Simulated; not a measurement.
# LuRu3B2 (LuB2Ru3-type): equation of state

One table from this session's results is given with a row withheld; the runs are named, their logs left out.

Program: an electronic-structure code. Level of theory: DFT r²SCAN, scalar-relativistic, plane waves, PAW. These are calculated values, not measurements.

2 further runs of the same task are left out: 1 that didn't finish, 1 set aside as unsound or not needed.

### Starting point

The structure is hexagonal, space group P6/mmm (No. 191). The conventional cell has a = 5.440 Å, b = 5.440 Å, c = 3.008 Å, α = 90.00°, β = 90.00°, γ = 120.00°. Lu (site symmetry 6/mmm) is surrounded by 2 Lu at 3.01 Å and 12 Ru at 3.11 Å and 6 B at 3.14 Å. Around B (site symmetry -6m2) lie 6 Ru at 2.17 Å and 3 Lu at 3.14 Å. Ru (site symmetry mmm) is surrounded by 4 B at 2.17 Å.

As a file:

```cif
data_structure
_symmetry_space_group_name_H-M 'P 1'
_symmetry_Int_Tables_number 1
_cell_length_a 5.4398
_cell_length_b 5.4398
_cell_length_c 3.0081
_cell_angle_alpha 90.000
_cell_angle_beta 90.000
_cell_angle_gamma 120.000
_cell_volume 77.09
loop_
_atom_site_label
_atom_site_type_symbol
_atom_site_fract_x
_atom_site_fract_y
_atom_site_fract_z
_atom_site_occupancy
Lu1 Lu 0.00000 0.00000 0.00000 1
B1 B 0.33333 0.66667 0.00000 1
B2 B 0.66667 0.33333 0.00000 1
Ru1 Ru 0.50000 0.00000 0.50000 1
Ru2 Ru 0.50000 0.50000 0.50000 1
Ru3 Ru 0.00000 0.50000 0.50000 1
```

An earlier run at r²SCAN left this cell at 12.848 Å³/atom and 0.00 GPa (6×6×10 mesh).

Volume factors to run: 0.980, 1.020, 0.960, 1.040, 1.070.

The first run:

The input, input.yaml:

```yaml
crystal:
  lattice:
    - [5.4032870241, 0.0, 0.0]
    - [-2.701643512, 4.6793838268, 0.0]
    - [0.0, 0.0, 2.9878764402]
  atoms:
    - { symbol: Lu, position: [0.0, 0.0, 0.0] }
    - { symbol: B, position: [0.3333333333, 0.6666666667, 0.0] }
    - { symbol: B, position: [0.6666666667, 0.3333333333, 0.0] }
    - { symbol: Ru, position: [0.5, 0.0, 0.5] }
    - { symbol: Ru, position: [0.5, 0.5, 0.5] }
    - { symbol: Ru, position: [0.0, 0.5, 0.5] }
basis:
  ecutwfc: 500
  ecutrho_ratio: 4
kpoints:
  mp_grid: { grid: [6, 6, 10] }
hamiltonian:
  xc: r2scan
scf:
  occupations: { method: gaussian, width: 0.05 }
output:
  forces: true
  stress: true
  eigenvalues: true
relax:
  f_tol: 0.01
  max_steps: 40
  cell: { stress_tol: 0.1, fix: [volume] }
```

Command:

```bash
$ dft run input.yaml --threads 4 --pin off --max-ram 8192MiB --backend cpu --events-out ev --progress --plain --runs-dir out
```

Steps of the session up to this table: At 0.980 of the relaxed volume; Volume × 1.020; Scaling the volume by 0.960; At 1.040 of the relaxed volume; Scaling the volume by 1.070.

One of the session's tables, all rows but one given; the rest of the session is left out.

It belongs to the step «Energy and pressure against volume». 

```
volume (Å³/atom)  energy (meV/atom)  pressure (GPa)
          12.334              16.69           10.81
          12.591               4.03            5.12
          12.848               0.00            0.00
          13.105                  ?               ?
          13.362              14.49           -8.73
          13.747              42.21          -14.15
```

Q: Estimate the row for volume (Å³/atom) = 13.105 from the others.

Worked estimate for «energy (meV/atom)». A straight line through the neighbours (12.848, 0.00) and (13.362, 14.49) gives 0.00 + (14.49 − 0.00) × (13.105 − 12.848) / (13.362 − 12.848) = 7.25; a parabola fitted to 4 rows on both sides gives 3.88.

The run gave: energy (meV/atom): 3.75; pressure (GPa): -4.60. In «energy (meV/atom)» the line misses by +3.50 and the parabola by +0.13.

Wall-clock times with 6 atoms in the input, where recorded: r2SCAN fixed-volume relaxation (5 runs), 12 to 19 s each; r2SCAN single point, 43 s. They ran on 4 threads of Intel Xeon Platinum 8259CL (Skylake/Cascade Lake). The times give a sense of scale, and aren't a controlled comparison. The hosts were shared, so the times are rough. The program was a development build.
